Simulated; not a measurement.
# ZnS with Cd replacing Zn: Gradients around a point defect

Defect: Cd replacing Zn, neutral cell, 24 atoms; a supercell of ZnS (space group P6_3mc) built from a COD entry, with all atoms left at the host's positions.

Space group P31m (No. 157); a = 6.6211, c = 12.5200 Å, γ = 120.00°.

| site | Wyckoff | site symmetry | x | y | z |
| --- | --- | --- | --- | --- | --- |
| Cd | 1a | 3.m | 0.0000 | 0.0000 | 0.0000 |
| Zn2 | 2b | 3.. | 0.3333 | 0.6667 | 0.0000 |
| Zn4 | 1a | 3.m | 0.0000 | 0.0000 | 0.5000 |
| Zn5 | 2b | 3.. | 0.3333 | 0.6667 | 0.5000 |
| Zn7 | 3c | ..m | 0.3333 | 0.3333 | 0.2500 |
| Zn10 | 3c | ..m | 0.3333 | 0.0000 | 0.7500 |
| S13 | 1a | 3.m | 0.0000 | 0.0000 | 0.1875 |
| S14 | 2b | 3.. | 0.3333 | 0.6667 | 0.1875 |
| S16 | 1a | 3.m | 0.0000 | 0.0000 | 0.6875 |
| S17 | 2b | 3.. | 0.3333 | 0.6667 | 0.6875 |
| S19 | 3c | ..m | 0.3333 | 0.3333 | 0.4375 |
| S22 | 3c | ..m | 0.3333 | 0.0000 | 0.9375 |

One atom of each set is listed.

Method: Kohn–Sham DFT, PBE, plane waves and PAW, scalar-relativistic, 420 eV cutoff, Γ-centred 3×3×2 k-points, Fermi–Dirac smearing 0.01 eV.

Conventions: |V_zz| ≥ |V_yy| ≥ |V_xx|, η = (V_xx − V_yy)/V_zz, C_Q = eQV_zz/h.

Moments used: Q(33S) = -69.40 mb; Q(67Zn) = 122.0 mb. A dash for C_Q marks nuclei without such a moment.

The last gradient column comes from a run on the pure host: its own cell of 8 atoms at the same lattice, PBE, 10×10×3 k-points, atoms as given. Small differences can come from the two k-meshes.

Q: List the sites by distance from the defect with their parameters.

A: The run is not spin-polarised.

```json
{"site": "Cd", "atoms alike": "1", "distance (Å)": "0.00", "V_zz (10²¹ V/m²)": "0.47", "η": "0.00", "C_Q (MHz)": "–", "V_zz (η) in the pure host": "Zn 0.18 (0.00)"}
{"site": "S22", "atoms alike": "3", "distance (Å)": "2.34", "V_zz (10²¹ V/m²)": "-1.24", "η": "0.40", "C_Q (MHz)": "2.09", "V_zz (η) in the pure host": "0.18 (0.00)"}
{"site": "S13", "atoms alike": "1", "distance (Å)": "2.35", "V_zz (10²¹ V/m²)": "-1.15", "η": "0.00", "C_Q (MHz)": "1.93", "V_zz (η) in the pure host": "0.098 (0.00)"}
{"site": "Zn2", "atoms alike": "2", "distance (Å)": "3.82", "V_zz (10²¹ V/m²)": "0.27", "η": "0.00", "C_Q (MHz)": "0.809", "V_zz (η) in the pure host": "0.18 (0.00)"}
{"site": "Zn10", "atoms alike": "3", "distance (Å)": "3.83", "V_zz (10²¹ V/m²)": "0.037", "η": "0.44", "C_Q (MHz)": "0.110", "V_zz (η) in the pure host": "0.007 (0.00)"}
{"site": "Zn7", "atoms alike": "3", "distance (Å)": "3.83", "V_zz (10²¹ V/m²)": "0.068", "η": "0.46", "C_Q (MHz)": "0.201", "V_zz (η) in the pure host": "0.007 (0.00)"}
{"site": "S16", "atoms alike": "1", "distance (Å)": "3.91", "V_zz (10²¹ V/m²)": "0.21", "η": "0.00", "C_Q (MHz)": "-0.354", "V_zz (η) in the pure host": "0.098 (0.00)"}
{"site": "S14", "atoms alike": "2", "distance (Å)": "4.49", "V_zz (10²¹ V/m²)": "0.087", "η": "0.00", "C_Q (MHz)": "-0.146", "V_zz (η) in the pure host": "0.098 (0.00)"}
{"site": "S17", "atoms alike": "2", "distance (Å)": "5.47", "V_zz (10²¹ V/m²)": "0.12", "η": "0.00", "C_Q (MHz)": "-0.201", "V_zz (η) in the pure host": "0.098 (0.00)"}
{"site": "S19", "atoms alike": "3", "distance (Å)": "5.91", "V_zz (10²¹ V/m²)": "0.22", "η": "0.05", "C_Q (MHz)": "-0.365", "V_zz (η) in the pure host": "0.18 (0.00)"}
{"site": "Zn4", "atoms alike": "1", "distance (Å)": "6.26", "V_zz (10²¹ V/m²)": "0.25", "η": "0.00", "C_Q (MHz)": "0.738", "V_zz (η) in the pure host": "0.18 (0.00)"}
{"site": "Zn5", "atoms alike": "2", "distance (Å)": "7.33", "V_zz (10²¹ V/m²)": "0.18", "η": "0.00", "C_Q (MHz)": "0.529", "V_zz (η) in the pure host": "0.18 (0.00)"}
```

Against the pure host, among the host's own atoms, the gradient tensor moves most on S13 at 2.35 Å, by 1.25 along its most changed direction (V_zz from 0.098 to -1.15); on Zn5, the farthest listed (7.33 Å), it moves by 0.00. On S22 the largest value lies along another axis than in the host, so the two V_zz can't be compared directly. On S13 the defect's part outweighs the host's, and V_zz turns sign along the same axis.

The impurity has 4 S at 2.34–2.35 Å.

The defect repeats with the cell of 24 atoms, so it feels its images. Zn2, S14, S17, Zn4 and Zn5 lie about as near to a second image as to the first, so V_zz and η there (zeros too) aren't those beside a lone defect. Without spin–orbit coupling (the program notes it for Cd) the gradients can shift by some per cent, and by up to a factor of two, as the program warns. The neighbours have not yet relaxed around the defect (largest force 1.9 eV/Å), and relaxing can change the values around it severalfold.

Of two timed runs behind this (inputs of 8 to 24 atoms), the shorter needed 31 s of wall time and the longer 47 s, on one thread of Arm Neoverse N1 or Intel Xeon 6975P-C (Granite Rapids). Launch command: `dft run input.yaml --threads 1 --pin off --max-ram 3072MiB --backend cpu --events-out ev --progress --plain --runs-dir out`. The machines were shared, and the program was a development build.
